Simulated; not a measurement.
# GaSb: random displacements

All numbers below come from an electronic-structure code, DFT PBE, scalar-relativistic, plane waves, PAW. Settings: plane waves to 420 eV, k-mesh 8×8×8 (Γ-centred), Gaussian smearing 0.15 eV. No spin polarisation. Energies are free energies at this smearing, counted from the undisturbed cell; pressure is positive in compression.

Reference structure (as given, not relaxed at this level):

```yaml
crystal:
  lattice:
    - [6.11800, 0.00000, 0.00000]
    - [0.00000, -6.11800, 0.00000]
    - [0.00000, 0.00000, -6.11800]
  atoms:
    - { symbol: Ga, position: [0.00000, 0.50000, 0.50000] }
    - { symbol: Ga, position: [0.50000, 0.00000, 0.50000] }
    - { symbol: Ga, position: [0.50000, 0.50000, 0.00000] }
    - { symbol: Ga, position: [0.00000, 0.00000, 0.00000] }
    - { symbol: Sb, position: [0.75000, 0.75000, 0.75000] }
    - { symbol: Sb, position: [0.25000, 0.25000, 0.75000] }
    - { symbol: Sb, position: [0.25000, 0.75000, 0.25000] }
    - { symbol: Sb, position: [0.75000, 0.25000, 0.25000] }
```

The atoms are displaced (Å, in the unstrained cell):

| atom | ux | uy | uz |
| --- | --- | --- | --- |
| Ga1 | -0.008 | 0.102 | -0.478 |
| Ga2 | 0.037 | -0.209 | -0.072 |
| Ga3 | -0.261 | 0.033 | 0.252 |
| Ga4 | -0.321 | -0.155 | 0.051 |
| Sb5 | -0.021 | 0.303 | 0.036 |
| Sb6 | 0.049 | -0.123 | -0.031 |
| Sb7 | 0.604 | -0.001 | 0.266 |
| Sb8 | -0.078 | 0.051 | -0.025 |

The cell is not strained.

Question: What are the energy change, the stress and the forces?

Answer: ΔE = 685.6 meV/atom; stress (xx, yy, zz, yz, xz, xy; compression positive) (10.13, 11.32, 9.71, 6.41, 2.19, 2.65) GPa.
```
atom Fx (eV/Å) Fy Fz
 Ga1       0.63   0.28   4.89
 Ga2       0.13   1.99  -0.07
 Ga3       3.98  -0.34  -1.72
 Ga4       1.81   1.94   0.65
 Sb5      -1.94  -3.91  -1.27
 Sb6      -1.71   5.44   1.00
 Sb7      -3.27  -3.06  -3.02
 Sb8       0.36  -2.34  -0.46
```

Cost: 1 run of about 3 core-minutes, on Intel Xeon 6975P-C (Granite Rapids) (shared hosts).